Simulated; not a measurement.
SrC₂: the change of energy above lowest point and pressure with volume scale

All results are calculated. Free energy against uniform scaling of the volume at fixed shape and fractions; periodic cell, basis, potentials, k mesh and filling as listed.

The cell before it is scaled or strained (space group C2/c, No. 15):
```
cell vectors (Å)
   3.5345    -2.2415     0.0000
   3.5345     2.2415     0.0000
  -2.2822     0.0000     7.3636
atoms (fractions of the cell vectors)
Sr  0.81670  0.18330  0.25000
Sr  0.18330  0.81670  0.75000
C   0.11300  0.44300  0.06100
C   0.55700  0.88700  0.43900
C   0.88700  0.55700  0.93900
C   0.44300  0.11300  0.56100
```

Settings of every row: functional r2SCAN; dispersion none; potentials PAW; wave cutoff 600 eV; density cutoff 2400 eV; k mesh 6x6x4; k shift 0x0x0; occupations fixed; smearing width 0 eV; spin none.

Limits: minimum outside the range.

```
row  volume scale  V (Å³/atom)  energy above lowest point (meV/atom)  pressure (GPa)
  1        0.9406       18.291                                  92.9           12.74
  2        0.9703       18.869                                  53.5            9.24
  3             1       19.446                                     ?               ?
  4        1.0297       20.024                                   8.4            3.52
  5        1.0594       20.601                                     0            1.19
```

Question: what energy above lowest point and pressure should row 3 give?

Worked fit of energy above lowest point. Take u = (V_r/V)^(2/3) − 1 with V_r = 19.447 Å³ an atom, which is twice the finite (Eulerian) strain; such expansions in the strain, on which the Birch-Murnaghan equation of state is built, carry the rest volume and the bulk modulus. The shown rows have u = 0.0417, 0.02032, -0.0193, -0.0377. Least squares give energy above lowest point = 25.81 + 1124.1 × u + 11639 × u² meV/atom; a straight line predicts inner rows, each left out in turn, worse (root mean square 11 against 0.12 meV/atom). The rows lie off it by 0.0, 0.0, -0.1, 0.0. The withheld row has u = 3e-05, so the fit gives 25.81 + 1124.1 × (3e-05) + 11639 × (3e-05)² = 25.8 meV/atom.

The calculation gave 25.8 meV/atom. The fit meets it to the printed digit.

Worked fit of pressure. Take u = (V_r/V)^(2/3) − 1 with V_r = 19.447 Å³ an atom, which is twice the finite (Eulerian) strain; such expansions in the strain, on which the Birch-Murnaghan equation of state is built, carry the rest volume and the bulk modulus. The shown rows have u = 0.0417, 0.02032, -0.0193, -0.0377. Least squares give pressure = 6.184 + 144.19 × u + 312 × u² GPa; a straight line predicts inner rows, each left out in turn, worse (root mean square 0.28 against 0.0066 GPa). All shown rows lie on it to the printed digit. The withheld row has u = 3e-05, so the fit gives 6.184 + 144.19 × (3e-05) + 312 × (3e-05)² = 6.19 GPa.

The calculation gave 6.19 GPa. The fit meets it to the printed digit.

Timing: 5 timed runs behind this (inputs of 6 atoms) needed 16 to 19 s of wall time each (median 16 s), on one thread of Arm Neoverse V2. The hosts were shared with other jobs. The program was a development build.
